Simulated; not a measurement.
## A family in space group P6_3/mmc

Method: DFT, PBE, all-electron LAPW, scalar-relativistic.

All cells have space group P6_3/mmc and are held fixed (conventional cell and sites). Prototypes and MP cells are computed structures that needn't be known or stable phases of these compounds. Gaps are the smallest over the k mesh and a high-symmetry path; Bader charges come from PAW runs of the same cells. Semilocal functionals give too small gaps and can close them; gaps under 0.4 eV may also close off the mesh. Rows with a moment start ferromagnetic; other orders may lie lower, and can open a gap.

No spin–orbit coupling, which matters for the heavy atoms here.

Where the f shell is localised, expect the real compound to differ from this run without U.

In2Bi: a = 5.48 Å, b = 5.48 Å, c = 6.54 Å, α = 90.00°, β = 90.00°, γ = 120.00°; In 2a (0.000 0.000 0.000), In 2d (0.333 0.667 0.750), Bi 2c (0.333 0.667 0.250); 6×6×5 mesh, smearing 0.05 eV, COD 1527697, reported
Y2In: a = 5.37 Å, b = 5.37 Å, c = 6.79 Å, α = 90.00°, β = 90.00°, γ = 120.00°; Y 2d (0.333 0.667 0.750), Y 2a (0.000 0.000 0.000), In 2c (0.333 0.667 0.250); 7×7×5 mesh, smearing 0.05 eV, COD 1539401, reported
Gd2In: a = 5.41 Å, b = 5.41 Å, c = 6.76 Å, α = 90.00°, β = 90.00°, γ = 120.00°; Gd 2d (0.333 0.667 0.750), Gd 2a (0.000 0.000 0.000), In 2c (0.333 0.667 0.250); 7×7×5 mesh, smearing 0.03 eV, COD 1522649, reported
Ti2Sn: a = 4.65 Å, b = 4.65 Å, c = 5.70 Å, α = 90.00°, β = 90.00°, γ = 120.00°; Ti 2d (0.333 0.667 0.750), Ti 2a (0.000 0.000 0.000), Sn 2c (0.333 0.667 0.250); 7×7×5 mesh, smearing 0.05 eV, COD 1527932, reported

```json
{"compound": "In2Bi", "P (GPa)": "2.3", "gap (eV)": "none", "cell moment (μB)": "unpolarised run", "Bader charges (e)": "In +0.14, In +0.15, Bi -0.30"}
{"compound": "Gd2In", "P (GPa)": "1.1", "gap (eV)": "none", "cell moment (μB)": "30.1", "Bader charges (e)": "Gd +0.94, Gd +0.76, In -1.70"}
{"compound": "Ti2Sn", "P (GPa)": "4.3", "gap (eV)": "0.12", "cell moment (μB)": "unpolarised run", "Bader charges (e)": "Ti +0.72, Ti +0.73, Sn -1.45"}
```

Q: Predict the row of Y2In (no spin polarisation).

A: P (GPa): 0.6, gap (eV): none, Bader charges (e): Y +1.14, Y +0.97, In -2.11.

Cost: 8 timed runs behind this (inputs of 6 atoms) took 17 s to 2.9 min of wall time each (median 30 s), on 2 threads (processor not recorded). The program was a development build.
